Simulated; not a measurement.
# Varying the input for HfPd

The reference input for the program (plane-wave DFT with PAW):

```yaml
crystal:
  lattice:
    - [3.30558441, 0.0, 0.0]
    - [0.0, 3.30558441, 0.0]
    - [0.0, 0.0, 3.30558441]
  atoms:
    - { symbol: Hf, position: [0.0, 0.0, 0.0] }
    - { symbol: Pd, position: [0.5, 0.5, 0.5] }
basis:
  ecutwfc: 420
kpoints:
  mp_grid: { grid: [4, 4, 4] }
hamiltonian:
  xc: pbe
scf:
  occupations: { method: gaussian, width: 0.1 }
output:
  forces: true
  stress: true
  eigenvalues: true
```

Command:

```bash
dft run input.yaml --threads 1 --pin off --max-ram 1331MiB --backend cpu --events-out ev --progress --plain --runs-dir out
```

The run converges in 6 SCF iterations on 10 irreducible k-points: pressure 2.48 GPa, no gap.

Settings here are deliberately varied, not converged. Each trial's input is given as a difference from the reference's; energies are extrapolated to zero smearing where there is one, and pressure is positive in compression. Charged cells sit in a uniform background, and their pressures hang on that convention.

Problem. Trial 1:

```diff
 hamiltonian:
+  hubbard: { sites: [{ species: Hf, l: d, u_eff: 6.0 }] }
 scf:
+  max_iter: 20
```

What does the program give?

Solution. The run converges in 11 SCF iterations on 10 irreducible k-points: pressure 12.15 GPa, no gap. It warns that the count of filled bands differs between k-points. Under a U the state reached may not be the lowest.

Problem. Trial 2:

```diff
 basis:
+  ecutrho_ratio: 6
 kpoints:
-  mp_grid: { grid: [4, 4, 4] }
+  mp_grid: { grid: [2, 3, 4] }
 scf:
+  algorithm: direct_min
+  max_iter: 63
```

What does the program give?

Solution. The run converges in 6 SCF iterations on 12 irreducible k-points: energy 35.5 meV per atom above the reference, pressure 2.72 GPa, no gap. It warns that the mesh lowers the symmetry.

Problem. Trial 3:

```diff
 hamiltonian:
-  xc: pbe
+  xc: revpbe
```

How does this run end?

Solution. The run converges in 6 SCF iterations on 10 irreducible k-points: pressure 5.01 GPa, no gap.

Problem. Trial 4:

```diff
 crystal:
   atoms:
-    - { symbol: Hf, position: [0.0, 0.0, 0.0] }
-    - { symbol: Pd, position: [0.5, 0.5, 0.5] }
+    - { symbol: Hf, position: [0.0, 0.0, 0.0], spin: 0.5 }
+    - { symbol: Pd, position: [0.5, 0.5, 0.5], spin: -0.5 }
+total_charge: -0.5
 hamiltonian:
-  xc: pbe
+  xc: revpbe
 scf:
+  lower_state_search: "off"
 output:
+  populations: true
+magnetization:
+  spin_polarized: true
```

What happens?

Solution. The run converges in 18 SCF iterations on 10 irreducible k-points: pressure 0.87 GPa (with the neutralising background of the charged cell), no gap, cell moment 0.00 μB. It warns that the starting moments were lost.

Problem. Trial 5:

```diff
 scf:
+  eigensolver: { mixed_precision: false }
+  max_iter: 77
+magnetization:
+  spin_polarized: true
+  initial_magnetization: 5.0
+  spin_locking: { lock_magnetization: hard }
```

What does the program give?

Solution. The run converges in 13 SCF iterations on 10 irreducible k-points: energy 3.58 eV per atom above the reference, pressure 29.39 GPa, no gap, cell moment 5.00 μB. It warns that an atom started with the most moment that its open shells hold, not with the one typed; that the SCF threshold is loose for the stress.

Problem. Trial 6:

```diff
 hamiltonian:
+  hubbard:
+    sites: [{ species: Pd, l: d, u: 3.2, j: 0.54 }]
+    projectors: atomic
 scf:
+  mixing: { algorithm: msr1, preconditioner: kerker }
+  initial_density: { chi_scale: 0, normalization: atom }
+  convergence: { dr2_threshold: "1e-4 eV" }
+  max_iter: 59
```

What happens?

Solution. The run converges in 7 SCF iterations on 10 irreducible k-points: pressure 2.57 GPa, no gap. It warns that the count of filled bands differs between k-points; that the SCF threshold is loose for the forces; that the SCF threshold is loose for the stress.

Problem. Trial 7:

```diff
 basis:
-  ecutwfc: 420
+  ecutwfc: 410
 hamiltonian:
-  xc: pbe
+  xc: blyp
+  dispersion: d3bj
 scf:
+  max_iter: 30
+  convergence: { dr2_threshold: "1e-6 eV" }
```

What happens?

Solution. The run converges in 6 SCF iterations on 10 irreducible k-points: pressure -3.82 GPa, no gap. It warns that the cutoff lies under the recommended one, 420 eV for these potentials; that the SCF threshold is loose for the forces; that the SCF threshold is loose for the stress.

Problem. Trial 8:

```diff
 scf:
-  occupations: { method: gaussian, width: 0.1 }
+  occupations: { method: fermi_dirac, width: "300 K" }
```

What does the program give?

Solution. The run converges in 6 SCF iterations on 10 irreducible k-points: energy 1.78 meV per atom above the reference, pressure 2.50 GPa, no gap.

Wall-clock times with 2 atoms in the input: BLYP+D3(BJ) single point, 2.6 s; PBE+U single point (2 runs), 2.3 to 5 s each; PBE single point (4 runs), 1.9 to 6.5 s each; revPBE single point (2 runs), 2.1 to 7.3 s each. They ran on one thread (processor not recorded). Each time covers all that its run computed. The program was a development build.
